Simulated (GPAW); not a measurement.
# CsHgF3 (Pm-3m) in GPAW: convergence with k mesh

Aim: find how far k mesh must go before the results for CsHgF3 settle, at RPBE. This setting moves, with any that are tied to it; all else stays.

Everything below comes from runs of GPAW 26.7.0. Logs are shortened: lines on timing, memory, paths and dates and some standing lists are left out, and cuts for length are marked. The log counts tension as positive stress, the text compression.

### 1 Starting point

Symmetry: Pm-3m, No. 221, cubic system. Conventional cell: a = 4.570 Å, b = 4.570 Å, c = 4.570 Å, α = 90.00°, β = 90.00°, γ = 90.00°. Around Hg (site symmetry m-3m) lie 6 F at 2.29 Å. Cs (site symmetry m-3m) is surrounded by 12 F at 3.23 Å. Around F (site symmetry 4/mmm) lie 2 Hg at 2.29 Å.

### 2 With k mesh 2 × 2 × 2

The input, run.py:

```python
from ase import Atoms
from ase.dft.bandgap import bandgap
from ase.io import write
from ase.units import GPa
from gpaw import GPAW, PW

atoms = Atoms(['Hg', 'Cs', 'F', 'F', 'F'],
              cell=[[4.57, 0.0, 0.0],
                    [0.0, 4.57, 0.0],
                    [0.0, 0.0, 4.57]],
              scaled_positions=[[0.5, 0.5, 0.5],
                                [0.0, 0.0, 0.0],
                                [0.5, 0.5, 0.0],
                                [0.5, 0.0, 0.5],
                                [0.0, 0.5, 0.5]],
              pbc=True)

calc = GPAW(mode=PW(800),
            xc='RPBE',
            kpts={'size': (2, 2, 2), 'gamma': True},
            occupations={'name': 'fermi-dirac', 'width': 0.05},
            nbands=36,
            convergence={'density': 1e-05, 'energy': 1e-05},
            maxiter=100,
            txt='gpaw.txt')
atoms.calc = calc
energy = atoms.get_potential_energy()
forces = atoms.get_forces()
stress = atoms.get_stress()
calc.write('gs.gpw')
write('result.traj', atoms)
print(f'Energy: {energy:.6f} eV')
print('Forces (eV/A):')
print(forces.round(4))
print('Stress (GPa):', (stress / GPa).round(3))
print('Fermi level:', round(calc.get_fermi_level(), 4), 'eV')
print(f'Gap: {bandgap(calc)[0]:.4f} eV, direct: {bandgap(calc, direct=True)[0]:.4f} eV')
```

Potentials or basis: the program's PAW data sets (release 1.2.1) made for this functional, pw.

Command:

```
> OMP_NUM_THREADS=1 python run.py
```

Run time: 17 s. Hardware: 1 thread of Arm Neoverse V1, shared host; peak memory 0.2 GiB.

Results:

| Quantity | Value |
| --- | --- |
| Free energy | -15.7394 eV |
| Pressure | 6.2 GPa |
| Band gap on the k mesh | 0.97 eV, indirect (least direct gap 3.08 eV) |

### 3 With k mesh 3 × 3 × 3

run.py, as its differences from that of step 2:

```diff
@@ -19,3 +19,3 @@
             xc='RPBE',
-            kpts={'size': (2, 2, 2), 'gamma': True},
+            kpts={'size': (3, 3, 3), 'gamma': True},
             occupations={'name': 'fermi-dirac', 'width': 0.05},
```

Potentials or basis: the program's PAW data sets (release 1.2.1) made for this functional, pw.

Command:

```
> OMP_NUM_THREADS=1 python run.py
```

It took 17 s on 1 thread of Arm Neoverse V1, shared host; peak memory 0.2 GiB.

What came out:

```yaml
Free_energy: -15.6788 eV
Pressure: 6.3 GPa
Band_gap_on_the_k_mesh: 1.60 eV, indirect (least direct gap 3.09 eV)
```

### 4 With k mesh 4 × 4 × 4

run.py, as its differences from that of step 3:

```diff
@@ -19,3 +19,3 @@
             xc='RPBE',
-            kpts={'size': (3, 3, 3), 'gamma': True},
+            kpts={'size': (4, 4, 4), 'gamma': True},
             occupations={'name': 'fermi-dirac', 'width': 0.05},
```

Command:

```
> OMP_NUM_THREADS=1 python run.py
```

Wall time 36 s (1 thread of Arm Neoverse V1, shared host); peak memory 0.22 GiB.

The run converged. Its results:

```
Free energy            : -15.6812 eV
Pressure               : 6.3 GPa
Band gap on the k mesh : 0.97 eV, indirect (least direct gap 3.09 eV)
```

### 5 With k mesh 5 × 5 × 5

run.py, as its differences from that of step 4:

```diff
@@ -19,3 +19,3 @@
             xc='RPBE',
-            kpts={'size': (4, 4, 4), 'gamma': True},
+            kpts={'size': (5, 5, 5), 'gamma': True},
             occupations={'name': 'fermi-dirac', 'width': 0.05},
```

Command:

```
> OMP_NUM_THREADS=1 python run.py
```

Wall time 37 s (1 thread of Arm Neoverse V1, shared host); peak memory 0.22 GiB.

It converged, with:

- Free energy: -15.6823 eV
- Pressure: 6.3 GPa
- Band gap on the k mesh: 1.21 eV, indirect (least direct gap 3.09 eV)

### 6 With k mesh 7 × 7 × 7

run.py, as its differences from that of step 5:

```diff
@@ -19,3 +19,3 @@
             xc='RPBE',
-            kpts={'size': (5, 5, 5), 'gamma': True},
+            kpts={'size': (7, 7, 7), 'gamma': True},
             occupations={'name': 'fermi-dirac', 'width': 0.05},
```

Potentials or basis: the program's PAW data sets (release 1.2.1) made for this functional, pw.

Command:

```
> OMP_NUM_THREADS=1 python run.py
```

Run time: 68 s. Hardware: 1 thread of Arm Neoverse V1, shared host; peak memory 0.26 GiB.

The run converged. Its results:

```yaml
Free_energy: -15.6819 eV
Pressure: 6.3 GPa
Band_gap_on_the_k_mesh: 1.09 eV, indirect (least direct gap 3.09 eV)
```

### 7 With k mesh 8 × 8 × 8

run.py, as its differences from that of step 6:

```diff
@@ -19,3 +19,3 @@
             xc='RPBE',
-            kpts={'size': (7, 7, 7), 'gamma': True},
+            kpts={'size': (8, 8, 8), 'gamma': True},
             occupations={'name': 'fermi-dirac', 'width': 0.05},
```

Potentials or basis: the program's PAW data sets (release 1.2.1) made for this functional, pw.

Command:

```
> OMP_NUM_THREADS=1 python run.py
```

gpaw.txt:

```text
__  _  _
 | _ |_)|_||  |
 |__||  | ||/\| - 26.7.0

Input parameters:
  mode=PW(ecut=800.0),
  convergence={'density': 1e-05, 'energy': 1e-05},
  kpts=MonkhorstPack(size=(8, 8, 8), gamma=True),
  maxiter=100,
  nbands=36,
  occupations=Occupations(name='fermi-dirac', width=0.05),
  xc=XC(name='RPBE')

Diagonalizing LCAO Hamiltonian
Converting LCAO to pw mode
    .----------.
   /|          |
  / |          |
 *  |          |
 |  |          |
 | F|   Hg     |
 |  .--F-------.
 | /    F     /
 |/          /
 Cs---------*

Atoms  # Å, Bohr magnetons
|   | symbol |        x |        y |        z |    initial magnetic moments |
|---|--------|----------|----------|----------|-----------------------------|
| 0 |     Hg | 2.285000 | 2.285000 | 2.285000 | ( 0.0000,  0.0000,  0.0000) |
| 1 |     Cs | 0.000000 | 0.000000 | 0.000000 | ( 0.0000,  0.0000,  0.0000) |
| 2 |      F | 2.285000 | 2.285000 | 0.000000 | ( 0.0000,  0.0000,  0.0000) |
| 3 |      F | 2.285000 | 0.000000 | 2.285000 | ( 0.0000,  0.0000,  0.0000) |
| 4 |      F | 0.000000 | 2.285000 | 2.285000 | ( 0.0000,  0.0000,  0.0000) |

Unit cell  # Å
| periodic |        x |        y |        z |  lengths |    angles |
|----------|----------|----------|----------|----------|-----------|
|      yes | 4.570000 | 0.000000 | 0.000000 | 4.570000 | 90.000000 |
|      yes | 0.000000 | 4.570000 | 0.000000 | 4.570000 | 90.000000 |
|      yes | 0.000000 | 0.000000 | 4.570000 | 4.570000 | 90.000000 |

Number of symmetries: 48
Symmetry operations  # r_c * U_cc + t_c -> r_c
|    | kind |            matrix            |
|----|------|------------------------------|
|  0 |  E   |  1, 0, 0,  0, 1, 0,  0, 0, 1 |
|  1 |  σ   |  1, 0, 0,  0, 1, 0,  0, 0,-1 |
|  2 |  σ   |  1, 0, 0,  0, 0, 1,  0, 1, 0 |
|  3 |  C4  |  1, 0, 0,  0, 0, 1,  0,-1, 0 |
|  4 |  C4  |  1, 0, 0,  0, 0,-1,  0, 1, 0 |
|  5 |  σ   |  1, 0, 0,  0, 0,-1,  0,-1, 0 |
|  6 |  σ   |  1, 0, 0,  0,-1, 0,  0, 0, 1 |
|  7 |  C2  |  1, 0, 0,  0,-1, 0,  0, 0,-1 |
|  8 |  σ   |  0, 1, 0,  1, 0, 0,  0, 0, 1 |
|  9 |  C2  |  0, 1, 0,  1, 0, 0,  0, 0,-1 |
| 10 |  C3  |  0, 1, 0,  0, 0, 1,  1, 0, 0 |
| 11 |  S6  |  0, 1, 0,  0, 0, 1, -1, 0, 0 |
| 12 |  S6  |  0, 1, 0,  0, 0,-1,  1, 0, 0 |
| 13 |  C3  |  0, 1, 0,  0, 0,-1, -1, 0, 0 |
| 14 |  C4  |  0, 1, 0, -1, 0, 0,  0, 0, 1 |
| 15 |  S4  |  0, 1, 0, -1, 0, 0,  0, 0,-1 |
| 16 |  C3  |  0, 0, 1,  1, 0, 0,  0, 1, 0 |
| 17 |  S6  |  0, 0, 1,  1, 0, 0,  0,-1, 0 |
| 18 |  σ   |  0, 0, 1,  0, 1, 0,  1, 0, 0 |
| 19 |  C4  |  0, 0, 1,  0, 1, 0, -1, 0, 0 |
| 20 |  C2  |  0, 0, 1,  0,-1, 0,  1, 0, 0 |
| 21 |  S4  |  0, 0, 1,  0,-1, 0, -1, 0, 0 |
| 22 |  S6  |  0, 0, 1, -1, 0, 0,  0, 1, 0 |
| 23 |  C3  |  0, 0, 1, -1, 0, 0,  0,-1, 0 |
| 24 |  S6  |  0, 0,-1,  1, 0, 0,  0, 1, 0 |
| 25 |  C3  |  0, 0,-1,  1, 0, 0,  0,-1, 0 |
| 26 |  C4  |  0, 0,-1,  0, 1, 0,  1, 0, 0 |
| 27 |  σ   |  0, 0,-1,  0, 1, 0, -1, 0, 0 |
| 28 |  S4  |  0, 0,-1,  0,-1, 0,  1, 0, 0 |
| 29 |  C2  |  0, 0,-1,  0,-1, 0, -1, 0, 0 |
| 30 |  C3  |  0, 0,-1, -1, 0, 0,  0, 1, 0 |
| 31 |  S6  |  0, 0,-1, -1, 0, 0,  0,-1, 0 |
| 32 |  C4  |  0,-1, 0,  1, 0, 0,  0, 0, 1 |
| 33 |  S4  |  0,-1, 0,  1, 0, 0,  0, 0,-1 |
| 34 |  S6  |  0,-1, 0,  0, 0, 1,  1, 0, 0 |
| 35 |  C3  |  0,-1, 0,  0, 0, 1, -1, 0, 0 |
| 36 |  C3  |  0,-1, 0,  0, 0,-1,  1, 0, 0 |
| 37 |  S6  |  0,-1, 0,  0, 0,-1, -1, 0, 0 |
| 38 |  σ   |  0,-1, 0, -1, 0, 0,  0, 0, 1 |
| 39 |  C2  |  0,-1, 0, -1, 0, 0,  0, 0,-1 |
| 40 |  σ   | -1, 0, 0,  0, 1, 0,  0, 0, 1 |
| 41 |  C2  | -1, 0, 0,  0, 1, 0,  0, 0,-1 |
| 42 |  C2  | -1, 0, 0,  0, 0, 1,  0, 1, 0 |
| 43 |  S4  | -1, 0, 0,  0, 0, 1,  0,-1, 0 |
| 44 |  S4  | -1, 0, 0,  0, 0,-1,  0, 1, 0 |
| 45 |  C2  | -1, 0, 0,  0, 0,-1,  0,-1, 0 |
| 46 |  C2  | -1, 0, 0,  0,-1, 0,  0, 0, 1 |
| 47 |  i   | -1, 0, 0,  0,-1, 0,  0, 0,-1 |

BZ-sampling:
  Number of BZ points: 512
  Number of IBZ points: 35

  Monkhorst-Pack size: [8, 8, 8]
  Monkhorst-Pack shift: [0.0625, 0.0625, 0.0625]

K-points  # in reciprocal-cell coordinates
|     |                                coordinates |     weight |
|-----|--------------------------------------------|------------|
|   0 | (  0.00000000,   0.00000000,   0.00000000) | 0.00195312 |
|   1 | (  0.12500000,   0.00000000,   0.00000000) | 0.01171875 |
|   2 | (  0.12500000,   0.12500000,   0.00000000) | 0.02343750 |
|   3 | (  0.12500000,   0.12500000,   0.12500000) | 0.01562500 |
|   4 | (  0.25000000,   0.00000000,   0.00000000) | 0.01171875 |
|   5 | (  0.25000000,   0.12500000,   0.00000000) | 0.04687500 |
|   6 | (  0.25000000,   0.12500000,   0.12500000) | 0.04687500 |
|   7 | (  0.25000000,   0.25000000,   0.00000000) | 0.02343750 |
|   8 | (  0.25000000,   0.25000000,   0.12500000) | 0.04687500 |
|   9 | (  0.25000000,   0.25000000,   0.25000000) | 0.01562500 |
| ... |                                            |            |
|  34 | (  0.50000000,   0.50000000,   0.50000000) | 0.00195312 |

Plane wave coefficients: 4945
Cutoff: 800.0 eV

Spin-components: 1 (collinear spins)
Bands:           36
Projectors:      26
Spin-degeneracy: 2
Datatype:        complex128

Parallelization:
  kpt:    1
  domain: 1
  band:   1

Density:
  Valence electrons: 48.0
  Components: 1
  Grid points: [30 30 30]
  Charge: 0.0  # |e|

Potential:
  Grid points: [30 30 30]

species:
  Hg:
    name:    Mercury
    Z:       80.0
    valence: 18
    core:    62
    charge:  0.0  # [|e|]
    compensation charges:
      type: gauss
      rc: 0.41  # [Å]
      lmax: 2
    cutoffs:
      filter: 2.17  # [Å]
      core: 2.06  # [Å]
    projectors
    | kind |    occ | energy [eV] | rcut [Å] |
    |------|--------|-------------|----------|
    |   6s |  2.000 |      -6.675 |    1.307 |
    |   5p |  6.000 |     -66.504 |    1.291 |
    |   6p |  0.000 |      -1.053 |    1.291 |
    |   5d | 10.000 |      -9.841 |    1.302 |
    |    s |        |      20.536 |    1.307 |
    |    d |        |      17.370 |    1.302 |

    Using partial waves for Hg as LCAO basis

  Cs:
    name:    Caesium
    Z:       55.0
    valence: 9
    core:    46
    charge:  0.0  # [|e|]
    compensation charges:
      type: gauss
      rc: 0.33  # [Å]
      lmax: 2
    cutoffs:
      filter: 2.06  # [Å]
      core: 2.51  # [Å]
    projectors
    | kind |    occ | energy [eV] | rcut [Å] |
    |------|--------|-------------|----------|
    |   5s |  2.000 |     -26.702 |    1.164 |
    |   6s |  1.000 |      -2.025 |    1.164 |
    |   5p |  6.000 |     -13.538 |    1.058 |
    |    p |        |      13.673 |    1.058 |
    |    d |        |       0.000 |    1.058 |

    Using partial waves for Cs as LCAO basis

  F:
    name:    Fluorine
    Z:       9.0
    valence: 7
    core:    2
    charge:  0.0  # [|e|]
    compensation charges:
      type: gauss
      rc: 0.20  # [Å]
      lmax: 2
    cutoffs:
      filter: 1.14  # [Å]
      core: 0.74  # [Å]
    projectors
    | kind |    occ | energy [eV] | rcut [Å] |
    |------|--------|-------------|----------|
    |   2s |  2.000 |     -29.979 |    0.635 |
    |   2p |  5.000 |     -11.057 |    0.635 |
    |    s |        |      -2.768 |    0.635 |
    |    p |        |      16.154 |    0.635 |
    |    d |        |       0.000 |    0.635 |

    Using partial waves for F as LCAO basis

Reference energy: -753129.785252  # eV

eigensolver:
  PPCG
  Converge bands: occupied
  niter=2

density mixing:
  MSR1-Mixer
  Pratt-step length: 0.05
  Maximum mixing coefficient: 0.75
  Old densities: 10
  SVD Regularization: 0.005
  Good broyden scale: 1.0
  Trust region scale: 1.0
  Backstep threshold: 4.0
  History deletion threshold: 6.0
  Fourier metric: weight=20.0, sigma=0.015

occupation numbers:
  Fermi-Dirac:
    width: 0.0500  # eV

poisson solver:
  ecut: 6400.0  # eV

xc functional:
  name: RPBE with 2 nearest neighbor stencil

convergence criteria:
[... 6 lines left out ...]
|iter     | |      energy | eigst |  dens |
|---------|-|-------------|-------|-------|
|iter:   1| |  -17.590175 | -0.20 |       |
|iter:   2| |  -17.064486 | -1.78 | -1.15 |
|iter:   3| |  -15.637469 | -0.72 | -1.20 |
|iter:   4| |  -15.656400 | -2.71 | -1.60 |
|iter:   5| |  -15.681034 | -2.79 | -1.89 |
|iter:   6| |  -15.681870 | -4.11 | -2.86 |
|iter:   7| |  -15.682171 | -4.81 | -3.22 |
|iter:   8| |  -15.682184c| -5.89 | -3.96 |
|iter:   9| |  -15.682184c| -7.61c| -4.58 |
|iter:  10| |  -15.682184c| -8.16c| -5.14c|

Converged in 10 steps
Energy contributions relative to reference atoms: (reference = -753129.785252)

Energy contributions:
  Kinetic:          73.597913
  Coulomb:         -62.999349
  Zero:             -2.145246
  External:          0.000000
  Xc:              -24.135501
  Entropy:          -0.000001
  Spinorbit:         0.000000
  ----------------------------
  Free energy:     -15.682185
  Extrapolated:    -15.682184

dipole moment: (-39.358522, -39.358522, -39.358522)  # |e|*Ang

Fermi level: 3.795
Eigenvalues  # (at kpt = [0.000, 0.000, 0.000])
| band index |      eig [eV] | occ [0-2] |
|------------|---------------|-----------|
|          0 |       -57.668 |     2.000 |
|        ... |               |           |
|         16 |        -0.391 |     2.000 |
|         17 |        -0.391 |     2.000 |
|         18 |         0.867 |     2.000 |
|         19 |         0.867 |     2.000 |
|         20 |         0.867 |     2.000 |
|         21 |         1.109 |     2.000 |
[... 8 lines left out ...]
|         30 |        12.625 |     0.000 |
|         31 |        14.532 |     0.000 |
|        ... |               |           |
|         35 |        20.131 |     0.000 |

Gap: 0.968 eV
Transition (v -> c):
  (s=0, k=33, n=23, [0.50, 0.50, 0.38]) -> (s=0, k=0, n=24, [0.00, 0.00, 0.00])
Direct/indirect transitions are different
Direct gap: 3.091 eV
Transition at: (s=0, k=0, n=23, [0.00, 0.00, 0.00])

Forces  # eV/Ang
|        x |        y |        z |
|----------|----------|----------|
|  0.00000 | -0.00000 |  0.00000 |  # Hg   0
| -0.00000 | -0.00000 | -0.00000 |  # Cs   1
| -0.00000 | -0.00000 |  0.00000 |  # F    2
|  0.00000 | -0.00000 | -0.00000 |  # F    3
|  0.00000 | -0.00000 |  0.00000 |  # F    4

Stress tensor  # eV/Ang^3
|         x |         y |         z |
|-----------|-----------|-----------|
| -0.039121 |  0.000000 |  0.000000 |
|  0.000000 | -0.039121 |  0.000000 |
|  0.000000 |  0.000000 | -0.039121 |

# Writing to gs.gpw (mode='')
```

Run time: 1.9 min. Hardware: 1 thread of Arm Neoverse V1, shared host; peak memory 0.33 GiB.

What came out:

| Property | Result |
| --- | --- |
| Free energy | -15.6822 eV |
| Pressure | 6.3 GPa |
| Band gap on the k mesh | 0.97 eV, indirect (least direct gap 3.09 eV) |

### 8 Result

```
   k mesh  energy less the tightest run, at zero smearing (meV/atom)  pressure (GPa)  gap on the mesh (eV)  SCF cycles  CPU time (s)  peak memory (GiB)
2 × 2 × 2                                                     -11.44            6.18                 0.974          10            17                0.2
3 × 3 × 3                                                       0.67            6.29                 1.602          10            17                0.2
4 × 4 × 4                                                       0.19            6.27                 0.968          10            36               0.22
5 × 5 × 5                                                      -0.02            6.27                 1.212          10            37               0.22
7 × 7 × 7                                                       0.05            6.27                 1.095          10            68               0.26
8 × 8 × 8                                                       0.00            6.27                 0.968          10           110               0.33
```

Against the tightest run, the energy stays within 1 meV/atom from 3 × 3 × 3 on; the pressure stays within 0.1 GPa from 2 × 2 × 2 on. Not settled before the last step: the gap on the mesh (to 0.01 eV). Meshes of other sizes hit other points, so gaps and Fermi surfaces needn't settle smoothly. The tightest run that finished is the yardstick and may itself not be fully converged.

Caveats: spin-orbit coupling is left out, which moves the levels of the heavy elements.
